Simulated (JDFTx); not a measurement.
**CsAu under changes of volume**

One of the cells (38.600 Å³/atom); the others are scaled copies at fixed shape and fractional positions:

```
Au Cs
1.0
     4.25800    0.00000    0.00000
     0.00000    4.25800    0.00000
     0.00000    0.00000    4.25800
Au Cs
1 1
Direct
  0.00000 0.00000 0.00000
  0.50000 0.50000 0.50000
```

- Program: JDFTx 1.7.0 (patched build)
- Functional: PBEsol
- Potentials or basis: PseudoDojo-SR-PBEsol-0.4.1-standard with smoothed tails
- Cutoff: 1034 eV
- Density cutoff: 8272 eV
- k mesh: 6 × 6 × 6
- Occupations: fermi-dirac, width 0.05 eV
- Spin: no spin polarisation

| volume (Å³/atom) | energy over the lowest point (meV/atom) | pressure (GPa) | gap on the mesh (eV) |
| --- | --- | --- | --- |
| 36.284 | 0.00 | -0.1 | 0.81 |
| 37.056 | ? | ? | ? |
| 37.828 | 4.01 | -0.7 | 0.87 |
| 38.600 | 7.78 | -0.9 | 0.90 |
| 39.372 | 12.53 | -1.1 | 0.93 |
| 40.144 | 18.13 | -1.2 | 0.96 |
| 40.916 | 24.47 | -1.4 | 0.98 |

Question: What does the run at 37.056 Å³/atom give?

Answer: Energy over the lowest point 1.37 meV/atom; pressure -0.4 GPa; gap on the mesh 0.84 eV.

Worked out: A Birch-Murnaghan fit of order 3 (a polynomial in V^(-2/3)) to the other rows has its minimum at 35.95 Å³/atom, just outside them, with B0 = V·E''(V) = 15.1 GPa and B' = 5.3. It gives 1.36 meV/atom at 37.056 Å³/atom, against the run's 1.37, and -dE/dV = -0.4 GPa, against -0.4. A straight line through the other rows of the gap, of slope 1.44 eV per unit of ln V, gives 0.84 eV, against the run's 0.84.

Energies are extrapolated to zero smearing.

Caveats: spin-orbit coupling is left out, which moves the levels of the heavy elements.

A mesh can miss the band edges.

Cost: 7 timed runs behind this (PBEsol equation of state; inputs of 2 atoms) needed 92 s to 1.9 min of wall time each (median 1.7 min), on one thread of Intel Xeon 6975P-C (Granite Rapids). Launch command: `jdftx -c 1 -i CsAu.in -o CsAu.out`. The hosts were shared with other jobs, which can slow a run.
